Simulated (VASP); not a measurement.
Crystal: DyN.

```
Dy N
1.0
     0.00000    2.45250    2.45250
     2.45250    0.00000    2.45250
     2.45250    2.45250    0.00000
Dy N
1 1
Cartesian
  0.0000 0.0000 0.0000
  2.4525 2.4525 2.4525
```

```yaml
Program: VASP 6.6.1
Task: relaxation of cell and atoms
Functional: PBEsol
Dispersion: D4
Potentials_or_basis: VASP PAW PBE potentials, release 64 (Dy, N)
Cutoff: 600 eV
k_mesh: 9 × 9 × 9
Occupations: fermi-dirac, width 0.05 eV
Spin: collinear spin, ferromagnetic start
Starting_moments: "[5.0, 0.0] μB"
```

At the start: pressure -9.6 GPa; volume 14.75 Å³/atom.

Where does the relaxation end?

Over 7 steps the energy falls by 28.4 meV/atom and the volume is 13.78 Å³/atom (-6.6 %); space group Fm-3m (No. 225, to 0.05 Å); moment 5.03 μB per cell.

Step by step:
| step | energy change (eV) | largest force (eV/Å) | pressure (GPa) | volume (Å³) |
| --- | --- | --- | --- | --- |
| 1 | 0.0000 | 0.0000 | -9.62 | 29.50 |
| 2 | -0.0020 | 0.0000 | 11.52 | 25.88 |
| 3 | -0.0567 | 0.0000 | -0.68 | 27.61 |
| 4 | -0.0569 | 0.0000 | 0.20 | 27.50 |
| 5 | -0.0569 | 0.0000 | 0.40 | 27.54 |
| 6 | -0.0564 | 0.0000 | -1.06 | 27.66 |
| 7 | -0.0568 | 0.0000 | -0.11 | 27.56 |

Final structure:
```cif
data_structure
_symmetry_space_group_name_H-M 'P 1'
_symmetry_Int_Tables_number 1
_cell_length_a 3.3904
_cell_length_b 3.3904
_cell_length_c 3.3904
_cell_angle_alpha 60.000
_cell_angle_beta 60.000
_cell_angle_gamma 60.000
_cell_volume 27.56
loop_
_atom_site_label
_atom_site_type_symbol
_atom_site_fract_x
_atom_site_fract_y
_atom_site_fract_z
_atom_site_occupancy
Dy1 Dy 0.00000 0.00000 0.00000 1
N1 N 0.50000 0.50000 0.50000 1
```

Caveat: the magnetic or orbital state may not be the lowest; the PAW data sets were made with another functional, which shifts forces and pressure a little; without U or exact exchange the f levels are misplaced, which can close gaps and shift moments and volumes; pairwise dispersion overbinds metals, which lowers pressure and volume.

Time and hardware: the PBEsol+D4 cell relaxation behind this (2 atoms in its input) took 11 min on one MPI rank of Intel Xeon Platinum 8259CL (Skylake/Cascade Lake). The command was `mpirun -np 1 vasp_std > vasp.out`. The host was shared, so the time is rough.
